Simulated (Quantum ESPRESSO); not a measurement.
Runs of Quantum ESPRESSO 7.5 on TaRu. Symmetry: P4/mmm, No. 123, tetragonal system. The conventional cell has a = 3.053 Å, b = 3.053 Å, c = 3.389 Å, α = 90.00°, β = 90.00°, γ = 90.00°. Ta (site symmetry 4/mmm) is surrounded by 8 Ru at 2.74 Å and 4 Ta at 3.05 Å. Ru (site symmetry 4/mmm) is surrounded by 8 Ta at 2.74 Å and 4 Ru at 3.05 Å. 

```csv
task,level,potentials or basis,cell,cutoff (eV),ASE optimiser,rVV10 parameter b,dispersion computed by,gap on the mesh (eV),pressure (GPa),relaxed volume (Å³/atom)
band structure,PBEsol,PseudoDojo 0.4.1 SR PBEsol standard,as given,1143,-,-,-,none,-4.8,-
relaxation of cell and atoms,PBEsol,GBRV 1.5 PBEsol,relaxed,762,FIRE,-,-,none,0.0,15.48
relaxation of cell and atoms,PBEsol+D3,GBRV 1.5 PBEsol,relaxed,762,LBFGS,-,-,none,-0.1,15.24
relaxation of cell and atoms,PBEsol+D3(BJ),GBRV 1.5 PBEsol,relaxed,762,BFGS,-,-,none,-0.1,(a)
relaxation of cell and atoms,PBEsol+rVV10,GBRV 1.5 PBEsol,relaxed,762,BFGS,6.3,-,none,-0.1,15.22
relaxation of cell and atoms,PBEsol+D4,GBRV 1.5 PBEsol,relaxed,762,LBFGS,-,dftd4 4.3.1 through ASE,none,-0.1,15.35
band structure,PBEsol,GBRV 1.5 PBEsol,as given,762,-,-,-,none,-5.3,-
band structure,PBEsol,PseudoDojo 0.4 SR PBEsol stringent,as given,1796,-,-,-,none,(b),-
```

Alike in all rows: no spin polarisation; k mesh 9 × 9 × 8; smearing fermi-dirac 0.05 eV.

Question: Estimate the missing entries.

Answer: (a) 15.18; (b) -5.0.

Caveats: pairwise dispersion overbinds metals, which lowers pressure and volume (some runs); rVV10's parameter b was fitted to another functional (some runs).

A k mesh can miss the band edges, and the runs leave out spin-orbit coupling on Ru, Ta.

A gap of «none» marks a metal or a gap under the smearing width.

Not every run made on this cell is shown here.

Cost: 8 timed runs behind this (inputs of 2 atoms) needed 41 s to 4.2 min of wall time each (median 2.7 min), on 2 MPI ranks of Arm Neoverse V1 or Intel Xeon Platinum 8259CL (Skylake/Cascade Lake). For example: PBEsol band structure (3 runs), 41 s to 3 min each; PBEsol+D3(BJ) cell relaxation, 2.3 min; PBEsol+D4 cell relaxation, 2.7 min; PBEsol+D3 cell relaxation, 2.7 min; PBEsol cell relaxation, 4.2 min. This isn't a like-for-like benchmark. The hosts were shared with other jobs, which can slow a run.
